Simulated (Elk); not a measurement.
# ZrPt3: responses from an all-electron ground state

What do optics, loss spectra, masses and momentum densities look like from an all-electron calculation? Runs: reference run (Elk).

Computed with Elk 11.2.3 (patched build) (DFT LDA, all-electron APW+lo, scalar-relativistic unless said, unless a step's input says otherwise).

### 1 The system as given

It takes space group Pm-3m (No. 221, cubic). The conventional cell has a = 3.990 Å, b = 3.990 Å, c = 3.990 Å, α = 90.00°, β = 90.00°, γ = 90.00°. Around Zr (site symmetry m-3m) lie 12 Pt at 2.82 Å. Pt (site symmetry 4/mmm) is surrounded by 4 Zr at 2.82 Å and 8 Pt at 2.82 Å.

Coordinates:

```xyz
4
Lattice="3.9900 0.0000 0.0000 0.0000 3.9900 0.0000 0.0000 0.0000 3.9900" Properties=species:S:1:pos:R:3 pbc="T T T"
Zr    0.0000    0.0000    0.0000
Pt    0.0000    1.9950    1.9950
Pt    1.9950    0.0000    1.9950
Pt    1.9950    1.9950    0.0000
```

Cartesian axes are those of the input's lattice vectors. The structure goes back to a database entry.

### 2 Reference run, ground state, Elk

The input, elk.in:

```
tasks
  0

xctype
  3

rgkmax
  7.5

gmaxvr
  14.0

lmaxapw
  9

lmaxo
  7

lmaxi
  2

nrmtscf
  1.5

lradstp
  4

nempty
  5

epspot
  1e-06

epsengy
  0.0001

maxscl
  150

swidth
  0.001

sppath
  './'

avec
  7.54000723726 0.00000000000 0.00000000000
  0.00000000000 7.54000723726 0.00000000000
  0.00000000000 0.00000000000 7.54000723726

atoms
  2
  'Zr.in'
  1
  0.000000000000 0.000000000000 0.000000000000   0.000 0.000 0.000
  'Pt.in'
  3
  0.000000000000 0.500000000000 0.500000000000   0.000 0.000 0.000
  0.500000000000 0.000000000000 0.500000000000   0.000 0.000 0.000
  0.500000000000 0.500000000000 0.000000000000   0.000 0.000 0.000

ngridk
  6 6 6
```

The species files are Elk's own, with muffin-tin radii of Zr 2.28, Pt 2.46 bohr.

Launch:

```bash
$ OMP_NUM_THREADS=2 elk
```

The terminal shows:

```text
┌─────────────────────────────────┐
│ Elk code version 11.2.3 started │
└─────────────────────────────────┘

┌──────────────────┐
│ Current task : 0 │
└──────────────────┘

Warning(gndstate): core states of species 2 leak from the muffin-tin :   0.9249431119E-03

┌──────────────────┐
│ Elk code stopped │
└──────────────────┘
```

INFO.OUT:

```text
┌─────────────────────────┐
│ Elk code version 11.2.3 │
└─────────────────────────┘

All units are atomic (Hartree, Bohr, etc.)

┌─────────────────────────────────────────────────┐
│ Ground-state run starting from atomic densities │
└─────────────────────────────────────────────────┘

Lattice vectors :
   7.540007237       0.000000000       0.000000000
   0.000000000       7.540007237       0.000000000
   0.000000000       0.000000000       7.540007237

Reciprocal lattice vectors :
  0.8333129014       0.000000000       0.000000000
   0.000000000      0.8333129014       0.000000000
   0.000000000       0.000000000      0.8333129014

Unit cell volume      :    428.6622984
Brillouin zone volume :   0.5786611381

Muffin-tin inner radius fraction :   0.1000000000E-01

Nuclei treated as point charges

Species : 1 (Zr)
 parameters loaded from : Zr.in
 name : zirconium
 nuclear charge    :   -40.00000000
 electronic charge :    40.00000000
 atomic mass :    166291.1793
 muffin-tin radius :    2.280000000
 number of radial points in muffin-tin :    897
 inner part over the whole radius :   0.9778637508E-02
 number on inner part of muffin-tin    :    641
 approximate nuclear radius :   0.8202877663E-04
 number of mesh points to nuclear radius :    331
 atomic positions (lattice), magnetic fields (Cartesian) :
  1 :   0.00000000  0.00000000  0.00000000    0.00000000  0.00000000  0.00000000

Species : 2 (Pt)
 parameters loaded from : Pt.in
 name : platinum
 nuclear charge    :   -78.00000000
 electronic charge :    78.00000000
 atomic mass :    355605.4401
 muffin-tin radius :    2.460000000
 number of radial points in muffin-tin :   1049
 inner part over the whole radius :   0.9784468351E-02
 number on inner part of muffin-tin    :    757
 approximate nuclear radius :   0.1029052813E-03
 number of mesh points to nuclear radius :    413
 atomic positions (lattice), magnetic fields (Cartesian) :
  1 :   0.00000000  0.50000000  0.50000000    0.00000000  0.00000000  0.00000000
  2 :   0.50000000  0.00000000  0.50000000    0.00000000  0.00000000  0.00000000
  3 :   0.50000000  0.50000000  0.00000000    0.00000000  0.00000000  0.00000000

Total number of atoms per unit cell :    4
Total muffin-tin volume :    236.7217710
 ratio of muffin-tin to unit cell volume :   0.5522337093

Spin treatment :
 spin-unpolarised

Number of Bravais lattice symmetries :   48
Number of crystal symmetries         :   48
Crystal has inversion symmetry
Real symmetric eigensolver will be used

k-point grid :      6     6     6
k-point offset :    0.000000000       0.000000000       0.000000000
k-point set is reduced with full crystal symmetry group
Total number of k-points :       20

Muffin-tin radius times maximum |G+k| :    7.500000000
 using average radius
Maximum |G+k| for APW functions       :    3.105590062
Maximum (1/2)|G+k|²                   :    4.822344817
Maximum |G| for potential and density :    14.00000000
Constant for pseudocharge density :    9
 order of it for each species :   16  16
 order of it for pair densities of each species (exact exchange by exxq0 0: 17) :   10  12
Radial integration step length :    4

G-vector grid sizes :     35    35    35
Number of G-vectors :    19933

Maximum angular momentum used for
 APW functions            :    9
 outer part of muffin-tin :    7
 inner part of muffin-tin :    2

Total nuclear charge    :   -274.0000000
Total core charge       :    172.0000000
Total valence charge    :    102.0000000
Total excess charge     :    0.000000000
Total electronic charge :    274.0000000

Effective Wigner radius, rₛ :   0.7201539913

Number of empty states         :     20
Total number of valence states :     72
Total number of core states    :    172

Third-order local-orbitals added for an l without core states : T
Total number of local-orbitals :    127

Exchange-correlation functional :      3     0     0
 Perdew-Wang/Ceperley-Alder, Phys. Rev. B 45, 13244 (1992)
 gradient requirement :    0
 local density approximation (LDA)

Smearing type :    3
 Fermi-Dirac
Smearing width :   0.1000000000E-02
Effective electronic temperature (K) :    315.7750248

Mixing type :    3
 Broyden mixing, J. Phys. A: Math. Gen. 17, L317 (1984)

Kohn-Sham potential initialised from atomic data

┌──────────────────────────────┐
│ Self-consistent loop started │
└──────────────────────────────┘

┌─────────────────┐
│ Loop number : 1 │
└─────────────────┘

Energies :
 Fermi                       :     0.32183682629955
 sum of occupied eigenvalues :     -36107.404881557
 electron kinetic            :      66958.132403015
 core electron kinetic       :      64439.934916232
 Coulomb                     :     -124714.38211633
 Coulomb potential           :     -101578.71897915
 nuclear-nuclear             :     -5868.3762386267
 electron-nuclear            :     -136252.53861284
 Hartree                     :      17406.532735141
 Madelung                    :     -73925.022626757
 xc potential                :     -1486.8183054269
 exchange                    :     -1121.6218439429
 correlation                 :     -28.134914278785
 electron entropic           :    -0.80707239904368E-04
 total energy                :     -58906.006552244

Density of states at Fermi energy :    20.83057563
 (states/Hartree/unit cell)

Estimated indirect band gap :   0.5000593545E-02
 from k-point 13 to k-point 3
Estimated direct band gap   :   0.2230836916E-01
 at k-point 17

Charges :
 core                        :    172.0000000
 valence                     :    102.0000000
 interstitial                :    8.402341653
 muffin-tins (core leakage)
  species : 1 (Zr)
   atom 1                    :    37.58474424     (  0.2800133424E-04)
  species : 2 (Pt)
   atom 1                    :    76.00430470     (  0.1029233800E-02)
   atom 2                    :    76.00430470     (  0.1029233800E-02)
   atom 3                    :    76.00430470     (  0.1029233800E-02)
 total in muffin-tins        :    265.5976583
 total calculated charge     :    273.9959164
 total charge                :    274.0000000
 error                       :   0.4083567113E-02

[... loops left out ...]

┌──────────────────┐
│ Loop number : 17 │
└──────────────────┘

Energies :
 Fermi                       :     0.46757342057893
 sum of occupied eigenvalues :     -36080.946543192
 electron kinetic            :      66990.021278825
 core electron kinetic       :      64444.703179663
 Coulomb                     :     -124743.45548381
 Coulomb potential           :     -101542.74700984
 nuclear-nuclear             :     -5868.3762386267
 electron-nuclear            :     -136348.70111067
 Hartree                     :      17473.621865493
 Madelung                    :     -73972.081978890
 xc potential                :     -1528.2208121806
 exchange                    :     -1123.1637808055
 correlation                 :     -28.175409277061
 electron entropic           :    -0.27584454261500E-04
 total energy                :     -58904.773422650

Density of states at Fermi energy :    7.950936938
 (states/Hartree/unit cell)

Estimated indirect band gap :   0.1115403907E-01
 from k-point 2 to k-point 4
Estimated direct band gap   :   0.1780589344E-01
 at k-point 4

Charges :
 core                        :    172.0000000
 valence                     :    102.0000000
 interstitial                :    7.491847429
 muffin-tins (core leakage)
  species : 1 (Zr)
   atom 1                    :    37.15604971     (  0.2679011322E-04)
  species : 2 (Pt)
   atom 1                    :    76.45070095     (  0.9249431119E-03)
   atom 2                    :    76.45070095     (  0.9249431119E-03)
   atom 3                    :    76.45070095     (  0.9249431119E-03)
 total in muffin-tins        :    266.5081526
 total calculated charge     :    273.9963434
 total charge                :    274.0000000
 error                       :   0.3656572940E-02

┌──────────────────────────────┐
│ Self-consistent loop stopped │
└──────────────────────────────┘

Warning : core states of species 2 leak from the muffin-tin :   0.9249431119E-03

Wrote STATE.OUT
```

Wall time 18 s (2 threads of Arm Neoverse V1, shared host); peak memory 0.1 GiB.

No gap on this mesh.

### 3 Reference run, fine mesh, Elk

Changes to elk.in since step 2:

```diff
@@ -1,3 +1,4 @@
 tasks
-  0
+  1
+  120
 
@@ -28,3 +29,3 @@
 nempty
-  5
+  10
 
@@ -37,3 +38,3 @@
 maxscl
-  150
+  1
 
@@ -41,2 +42,8 @@
   0.001
+
+lorbcnd
+  .true.
+
+nxlo
+  3
 
@@ -62,2 +69,2 @@
 ngridk
-  6 6 6
+  10 10 10
```

Launch:

```bash
$ OMP_NUM_THREADS=2 elk
```

The terminal shows:

```text
┌─────────────────────────────────┐
│ Elk code version 11.2.3 started │
└─────────────────────────────────┘

┌──────────────────┐
│ Current task : 1 │
└──────────────────┘

Warning(gndstate): core states of species 2 leak from the muffin-tin :   0.9249431019E-03

┌────────────────────┐
│ Current task : 120 │
└────────────────────┘

Info(writepmat):
 momentum matrix elements written to file PMAT.OUT

┌──────────────────┐
│ Elk code stopped │
└──────────────────┘
```

INFO.OUT:

```text
┌─────────────────────────┐
│ Elk code version 11.2.3 │
└─────────────────────────┘

All units are atomic (Hartree, Bohr, etc.)

┌──────────────────────────────────────────┐
│ Ground-state run resuming from STATE.OUT │
└──────────────────────────────────────────┘

Lattice vectors :
   7.540007237       0.000000000       0.000000000
   0.000000000       7.540007237       0.000000000
   0.000000000       0.000000000       7.540007237

Reciprocal lattice vectors :
  0.8333129014       0.000000000       0.000000000
   0.000000000      0.8333129014       0.000000000
   0.000000000       0.000000000      0.8333129014

Unit cell volume      :    428.6622984
Brillouin zone volume :   0.5786611381

Muffin-tin inner radius fraction :   0.1000000000E-01

Nuclei treated as point charges

Species : 1 (Zr)
 parameters loaded from : Zr.in
 name : zirconium
 nuclear charge    :   -40.00000000
 electronic charge :    40.00000000
 atomic mass :    166291.1793
 muffin-tin radius :    2.280000000
 number of radial points in muffin-tin :    897
 inner part over the whole radius :   0.9778637508E-02
 number on inner part of muffin-tin    :    641
 approximate nuclear radius :   0.8202877663E-04
 number of mesh points to nuclear radius :    331
 atomic positions (lattice), magnetic fields (Cartesian) :
  1 :   0.00000000  0.00000000  0.00000000    0.00000000  0.00000000  0.00000000

Species : 2 (Pt)
 parameters loaded from : Pt.in
 name : platinum
 nuclear charge    :   -78.00000000
 electronic charge :    78.00000000
 atomic mass :    355605.4401
 muffin-tin radius :    2.460000000
 number of radial points in muffin-tin :   1049
 inner part over the whole radius :   0.9784468351E-02
 number on inner part of muffin-tin    :    757
 approximate nuclear radius :   0.1029052813E-03
 number of mesh points to nuclear radius :    413
 atomic positions (lattice), magnetic fields (Cartesian) :
  1 :   0.00000000  0.50000000  0.50000000    0.00000000  0.00000000  0.00000000
  2 :   0.50000000  0.00000000  0.50000000    0.00000000  0.00000000  0.00000000
  3 :   0.50000000  0.50000000  0.00000000    0.00000000  0.00000000  0.00000000

Total number of atoms per unit cell :    4
Total muffin-tin volume :    236.7217710
 ratio of muffin-tin to unit cell volume :   0.5522337093

Spin treatment :
 spin-unpolarised

Number of Bravais lattice symmetries :   48
Number of crystal symmetries         :   48
Crystal has inversion symmetry
Real symmetric eigensolver will be used

k-point grid :     10    10    10
k-point offset :    0.000000000       0.000000000       0.000000000
k-point set is reduced with full crystal symmetry group
Total number of k-points :       56

Muffin-tin radius times maximum |G+k| :    7.500000000
 using average radius
Maximum |G+k| for APW functions       :    3.105590062
Maximum (1/2)|G+k|²                   :    4.822344817
Maximum |G| for potential and density :    14.00000000
Constant for pseudocharge density :    9
 order of it for each species :   16  16
 order of it for pair densities of each species (exact exchange by exxq0 0: 17) :   10  12
Radial integration step length :    4

G-vector grid sizes :     35    35    35
Number of G-vectors :    19933

Maximum angular momentum used for
 APW functions            :    9
 outer part of muffin-tin :    7
 inner part of muffin-tin :    2

Total nuclear charge    :   -274.0000000
Total core charge       :    172.0000000
Total valence charge    :    102.0000000
Total excess charge     :    0.000000000
Total electronic charge :    274.0000000

Effective Wigner radius, rₛ :   0.7201539913

Number of empty states         :     40
Total number of valence states :     92
Total number of core states    :    172

Conduction state local-orbitals added automatically
Third-order local-orbitals added for an l without core states : F
Total number of local-orbitals :    488

Exchange-correlation functional :      3     0     0
 Perdew-Wang/Ceperley-Alder, Phys. Rev. B 45, 13244 (1992)
 gradient requirement :    0
 local density approximation (LDA)

Smearing type :    3
 Fermi-Dirac
Smearing width :   0.1000000000E-02
Effective electronic temperature (K) :    315.7750248

Mixing type :    3
 Broyden mixing, J. Phys. A: Math. Gen. 17, L317 (1984)

Potential read in from STATE.OUT

┌──────────────────────────────┐
│ Self-consistent loop started │
└──────────────────────────────┘

┌─────────────────┐
│ Loop number : 1 │
└─────────────────┘

Reached self-consistent loops maximum

Energies :
 Fermi                       :     0.48220702323490
 sum of occupied eigenvalues :     -36080.947560922
 electron kinetic            :      66990.251962121
 core electron kinetic       :      64444.701472294
 Coulomb                     :     -124743.67728560
 Coulomb potential           :     -101542.78928291
 nuclear-nuclear             :     -5868.3762386267
 electron-nuclear            :     -136349.13178516
 Hartree                     :      17473.830738184
 Madelung                    :     -73972.282644145
 xc potential                :     -1528.4102401366
 exchange                    :     -1123.1740541884
 correlation                 :     -28.175618730955
 electron entropic           :    -0.64002310778945E-04
 total energy                :     -58904.775060399

Density of states at Fermi energy :    20.75899069
 (states/Hartree/unit cell)

Estimated indirect band gap :   0.6130357469E-03
 from k-point 55 to k-point 11
Estimated direct band gap   :   0.2550418454E-01
 at k-point 5

Charges :
 core                        :    172.0000000
 valence                     :    102.0000000
 interstitial                :    7.486581505
 muffin-tins (core leakage)
  species : 1 (Zr)
   atom 1                    :    37.16833971     (  0.2679011005E-04)
  species : 2 (Pt)
   atom 1                    :    76.44835960     (  0.9249431019E-03)
   atom 2                    :    76.44835960     (  0.9249431019E-03)
   atom 3                    :    76.44835960     (  0.9249431019E-03)
 total in muffin-tins        :    266.5134185
 total calculated charge     :    273.9963295
 total charge                :    274.0000000
 error                       :   0.3670518526E-02

┌──────────────────────────────┐
│ Self-consistent loop stopped │
└──────────────────────────────┘

Warning : core states of species 2 leak from the muffin-tin :   0.9249431019E-03
```

Wall time 19 s (2 threads of Arm Neoverse V1, shared host); peak memory 0.23 GiB.

No gap on this mesh.

### 4 Reference run, optics, Elk

Changes to elk.in since step 3:

```diff
@@ -1,4 +1,3 @@
 tasks
-  1
-  120
+  121
 
@@ -38,6 +37,6 @@
 maxscl
-  1
+  150
 
 swidth
-  0.001
+  0.005
 
@@ -48,2 +47,5 @@
   3
+
+intraband
+  .true.
 
@@ -70 +72,10 @@
   10 10 10
+
+wplot
+  100 100 0
+  0.007350 0.742336
+
+optcomp
+  1 1
+  2 2
+  3 3
```

Launch:

```bash
$ OMP_NUM_THREADS=2 elk
```

The terminal shows:

```text
┌─────────────────────────────────┐
│ Elk code version 11.2.3 started │
└─────────────────────────────────┘

┌────────────────────┐
│ Current task : 121 │
└────────────────────┘

Info(dielectric):
 dielectric tensor written to EPSILON_ij.OUT
 optical conductivity written to SIGMA_ij.OUT
 plasma frequency written to PLASMA_ij.OUT
 for components
  i = 1, j = 1
  i = 2, j = 2
  i = 3, j = 3

┌──────────────────┐
│ Elk code stopped │
└──────────────────┘
```

It took 12 s on 2 threads of Arm Neoverse V1, shared host; peak memory 0.06 GiB.

Dielectric function (independent particles; smoothed further over energy, so single values depart from the program's file; independent particles, no excitons); n, R and the loss function are for light polarised along x:

```tsv
E (eV)	Re εxx	Im εxx	n	R	loss
1.0	34.24	13.68	5.96	0.521	0.010
1.8	24.14	30.75	5.62	0.562	0.020
2.6	10.85	30.40	4.64	0.564	0.029
3.4	-0.72	25.45	3.52	0.580	0.039
4.2	-5.73	18.31	2.59	0.591	0.050
5.0	-6.13	10.33	1.71	0.583	0.072
5.8	-3.58	7.27	1.50	0.503	0.111
6.6	-2.47	5.57	1.35	0.450	0.150
7.4	-1.10	5.05	1.43	0.367	0.189
8.2	-1.09	4.91	1.40	0.365	0.194
9.0	-0.86	4.50	1.36	0.343	0.215
9.8	-1.32	4.11	1.22	0.369	0.221
10.6	-1.13	3.18	1.06	0.347	0.279
11.4	-0.91	2.63	0.97	0.323	0.340
12.2	-0.45	2.09	0.92	0.262	0.457
13.0	0.04	1.97	1.00	0.194	0.509
13.8	0.36	1.93	1.08	0.157	0.502
14.6	0.46	2.02	1.13	0.154	0.471
15.4	0.70	1.79	1.14	0.121	0.485
16.2	1.32	2.00	1.36	0.110	0.349
17.0	1.33	2.83	1.49	0.160	0.289
17.8	0.56	3.29	1.40	0.217	0.295
18.6	-0.07	3.01	1.21	0.246	0.332
19.4	-0.54	2.58	1.02	0.279	0.372
```

### 5 Reference run, nesting, Elk

Changes to elk.in since step 4:

```diff
@@ -1,3 +1,4 @@
 tasks
-  121
+  105
+  10
 
@@ -48,5 +49,2 @@
 
-intraband
-  .true.
-
 sppath
@@ -74,8 +72,3 @@
 wplot
-  100 100 0
-  0.007350 0.742336
-
-optcomp
-  1 1
-  2 2
-  3 3
+  120 100 1
+  -0.3 0.3
```

Launch:

```bash
$ OMP_NUM_THREADS=2 elk
```

The terminal shows:

```text
┌─────────────────────────────────┐
│ Elk code version 11.2.3 started │
└─────────────────────────────────┘

┌────────────────────┐
│ Current task : 105 │
└────────────────────┘

Info(nesting):
 Nesting function N(q) written to NEST3D.OUT for plotting

 Total integrated nesting per unit volume written to NESTING.OUT

┌───────────────────┐
│ Current task : 10 │
└───────────────────┘

Info(writedos):
 Total density of states written to TDOS.OUT

 Partial density of states written to PDOS_Sss_Aaaaa.OUT
 for all species and atoms

 Spin-quantisation axis :    0.000000000       0.000000000       1.000000000

 Eigenvalues of a random matrix symmetrised with the site
 symmetries in the Yₗₘ basis written to ELMIREP.OUT for all
 species and atoms. Degenerate eigenvalues correspond to
 irreducible representations of each site symmetry group

 Interstitial density of states written to IDOS.OUT

 Fermi energy is at zero in plots

 DOS units are states/Hartree/unit cell

┌──────────────────┐
│ Elk code stopped │
└──────────────────┘
```

Run time: 28 s. Hardware: 2 threads of Arm Neoverse V1, shared host; peak memory 0.13 GiB.

Nesting function over its mean along lines of the zone:

```tsv
line	values
Γ–X	2.53 2.03 1.35 0.82 0.68 0.68
X–M	0.68 0.70 0.84 1.34 1.97 2.35
M–Γ	2.35 1.73 0.96 0.95 1.75 2.53
Γ–R	2.53 1.52 0.89 0.85 0.67 0.71
R–X	0.71 0.69 0.82 0.83 0.70 0.68
R–M	0.71 0.70 0.83 1.31 1.93 2.35
```

[end of part 1 of 2]
